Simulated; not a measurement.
# What moves the field gradients of ReH₄NO₄?

Cell of run 1: an entry of the Crystallography Open Database (COD; perhaps a calculated or model structure), atoms as given.

Space group I4_1/a:1 (No. 88); a = 6.0009, c = 12.4466 Å.

| site | Wyckoff | site symmetry | x | y | z |
| --- | --- | --- | --- | --- | --- |
| Re | 4b | -4.. | 0.5000 | 0.0000 | 0.2500 |
| H | 16f | 1 | 0.9561 | 0.3676 | 0.2976 |
| N | 4a | -4.. | 0.0000 | 0.5000 | 0.2500 |
| O | 16f | 1 | 0.7035 | 0.1228 | 0.1707 |

One atom of each set is listed; the run and its k-mesh use a cell of 20 atoms with edges of 7.53, 7.53, 7.53 Å.

Relaxed positions (PBE, cell held):

Re (0.5000, 0.0000, 0.2500)
H (0.9549, 0.3684, 0.2993)
N (0.0000, 0.5000, 0.2500)
O (0.7056, 0.1194, 0.1698)

All runs are DFT with the program (plane waves and PAW, scalar-relativistic unless spin–orbit coupling is named, Γ-centred meshes, Fermi–Dirac smearing where given) in this cell.

Run 1: PBE, atoms as given; 420 eV, 5×5×5 k-points, smearing 0.02 eV.
Run 2: PBE, atoms relaxed; 420 eV, 5×5×5 k-points, smearing 0.02 eV.
Run 3: r2SCAN, at the relaxed atoms; 500 eV, 5×5×5 k-points, smearing 0.02 eV.

```csv
run,Re V_zz (η),N V_zz (η),O V_zz (η)
1,2.72 (0.00),-0.22 (0.00),2.91 (0.22)
2,?,?,?
3,0.90 (0.00),0.091 (0.00),3.30 (0.14)
```

V_zz in 10²¹ V/m²; 3 of the 4 sets of like atoms are followed.

**Question.** Estimate the row of run 2.

**Answer.** Re: 0.73 (0.00); N: 0.10 (0.00); O: 3.06 (0.16). It lies nearest to run 3, from whose tensors on these sites it differs by 0.26 at most (largest principal value of the difference, on O). Taken one at a time, the positions of the atoms (as given or relaxed) move the tensors on these sites by up to 1.99 (largest principal value of the change, on Re), the functional (r2SCAN with its higher cutoff) by 0.26 (O).

Leaving out spin–orbit coupling shifts gradients on Re by a few per cent, and by more where contributions nearly cancel. In runs 1, 3 the atoms aren't at the calculated equilibrium (largest force 0.44, 0.68 eV/Å).

Timing: 3 timed runs behind this (inputs of 20 atoms) took 24 to 60 s of wall time each, on one thread of Arm Neoverse V2. Launch command: `dft run input.yaml --threads 1 --pin off --max-ram 2560MiB --backend cpu --events-out ev --progress --plain --runs-dir out`. The hosts were shared with other jobs. The program was a development build.
